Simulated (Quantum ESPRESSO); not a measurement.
**B2W: zone-centre phonons under several settings**

```
W B
1.0
     3.02000    0.00000    0.00000
    -1.51000    2.61540    0.00000
     0.00000    0.00000    3.05000
W B
1 2
Direct
  0.00000 0.00000 0.00000
  0.66667 0.33333 0.50000
  0.33333 0.66667 0.50000
```

All runs used Quantum ESPRESSO 7.5; k mesh 7 × 7 × 6; given cell, atoms relaxed; no spin polarisation; occupations cold, width 0.2 eV.

| level | potentials | cutoff (eV) | pressure (GPa) | lowest optical mode without the field (cm⁻¹) | highest optical mode without the field (cm⁻¹) |
| --- | --- | --- | --- | --- | --- |
| PBE | GBRV 1.5 PBE | 762 | 37.1 | 458 | 875 |
| PBE | SPMS 1.0 PBE | 925 | ? | ? | ? |
| PBE | JTH 2.0 PBE | 707 | 37.5 | 458 | 880 |
| PBE | SSSP 1.3 efficiency PBE | 748 | 37.1 | 458 | 874 |
| PBE | PseudoDojo 0.4.1 SR PBE standard | 1034 | 36.9 | 457 | 878 |
| PBE | PseudoDojo 0.4 SR PBE stringent | 1034 | 36.9 | 457 | 878 |
| PBE | SG15 PBE 1.2 | 1020 | 35.4 | 459 | 868 |

Task: What stands in the row left open?

Result: Pressure 36.4 GPa; lowest optical mode without the field 456 cm⁻¹; highest optical mode without the field 876 cm⁻¹.

Caveats: the mesh is thin for the phonons of a metal; the cell is more than 3 GPa from zero pressure, which shifts response properties; the pressure on the cell as given is tens of GPa.

For the row left open. Caveat: the k mesh is coarse; the mesh is thin for the phonons of a metal; the cell is more than 3 GPa from zero pressure, which shifts response properties; the pressure on the cell as given is tens of GPa.

The runs don't all hold the same shells in valence.

Timing: 7 timed runs behind this (PBE phonon) needed 3.2 to 5.7 min of wall time each (median 4.1 min), on one thread of Arm Neoverse V1. The hosts were shared with other jobs, which can slow a run.
